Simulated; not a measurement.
## ZnCdSeS: the effect of functional

ZnCdSeS:

```
CELL_PARAMETERS angstrom
4.10752 0.00000 0.00000
-2.05376 3.55722 0.00000
0.00000 0.00000 6.82765
ATOMIC_POSITIONS crystal
Cd 0.00000 0.00000 0.51697
Se 0.33333 0.66667 0.35357
Zn 0.33333 0.66667 0.98950
S 0.00000 0.00000 0.89196
```

The cell comes from a database or a generator and needn't be the stable form of this composition.

Alike in all runs:

| Quantity | Value |
| --- | --- |
| Program | unnamed code |
| Task | band structure |
| Potentials or basis | all-electron LAPW, scalar-relativistic |
| Cutoff | 277 eV (chosen from the basis error) |
| Basis error allowed | 0.002 eV/atom |
| k mesh | 8 × 8 × 4 |
| Occupations | fermi-dirac, width 0.05 eV |
| Spin | no spin polarisation |

**Question.** One run gave: gap on the mesh 0.34 eV; pressure -5.4 GPa; largest force 0.09 eV/Å. Which functional did it use?
A. r2SCAN
B. PBEsol
C. LDA

**Answer.** C.

| functional | gap on the mesh (eV) | pressure (GPa) | largest force (eV/Å) |
| --- | --- | --- | --- |
| LDA | 0.34 | -5.4 | 0.09 |
| PBEsol | 0.48 | -3.3 | 0.06 |
| r2SCAN | 1.07 | -2.2 | 0.09 |

Runs at the PBE level aren't shown here.

Wall times with 4 atoms in the input: LDA band structure, 4.1 min; PBEsol band structure, 4.4 min; r2SCAN band structure, 5.2 min. They ran on 2 threads of Intel Xeon at 2.5 GHz (Skylake/Cascade Lake). This isn't a like-for-like benchmark. The hosts were shared, so the times are rough. The program was a development build.
